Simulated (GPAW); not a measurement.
The system is MoS2.

```
Mo S
1.0
     3.22746    0.00000    0.00000
    -1.61373    2.79507    0.00000
     0.00000    0.00000    6.31247
Mo S
1 2
Direct
  0.00000 0.00000 0.50000
  0.66667 0.33333 0.74468
  0.33333 0.66667 0.25532
```

Measurements of this composition are mostly on another form, of space group No. 194.

```yaml
Program: GPAW 26.7.0
Task: relaxation of cell and atoms
Functional: M06-L
Dispersion: D3
Potentials_or_basis: GPAW PAW data sets (gpaw-data 1.2.1)
Cutoff: 600 eV
Basis: pw
k_mesh: 7 × 7 × 3
Occupations: fermi-dirac, width 0.05 eV
Spin: no spin polarisation
```

At the start: pressure -2.3 GPa; volume 18.98 Å³/atom.

Question: Where does the relaxation end?

Answer: Over 10 steps the energy falls by 34.2 meV/atom and the volume is 17.43 Å³/atom (-8.1 %); space group P-3m1 (No. 164, to 0.05 Å).

Step by step:
```
step  energy change (eV)  largest force (eV/Å)  pressure (GPa)  volume (Å³)
   1              0.0000                0.4793           -2.35        56.94
   2             -0.0140                0.4094           -2.50        56.72
   3             -0.0924                0.2948           -2.93        53.67
   4             -0.0975                0.1721           -1.98        53.42
   5             -0.1009                0.0374           -0.04        52.77
   6             -0.1009                0.0301           -0.07        52.75
   7             -0.1015                0.0304           -0.22        52.52
   8             -0.1021                0.0456           -0.22        52.37
   9             -0.1025                0.0251           -0.11        52.29
  10             -0.1026                0.0048           -0.02        52.30
```

Final structure:
```yaml
crystal:
  lattice:
    - [3.10773, 0.00000, 0.00000]
    - [-1.55386, 2.69137, 0.00000]
    - [0.00000, 0.00000, 6.25347]
  atoms:
    - { symbol: Mo, position: [0.00000, 0.00000, 0.50000] }
    - { symbol: S, position: [0.66667, 0.33333, 0.76029] }
    - { symbol: S, position: [0.33333, 0.66667, 0.23971] }
```

Caveat: the real-space grid changes only in steps as the cell moves; the PAW data sets were made with another functional, which shifts forces and pressure a little.

Timing: a run of the M06-L+D3 cell relaxation behind this (3 atoms in its input) took 26 min on one thread of Arm Neoverse V1. The host was shared with other jobs.
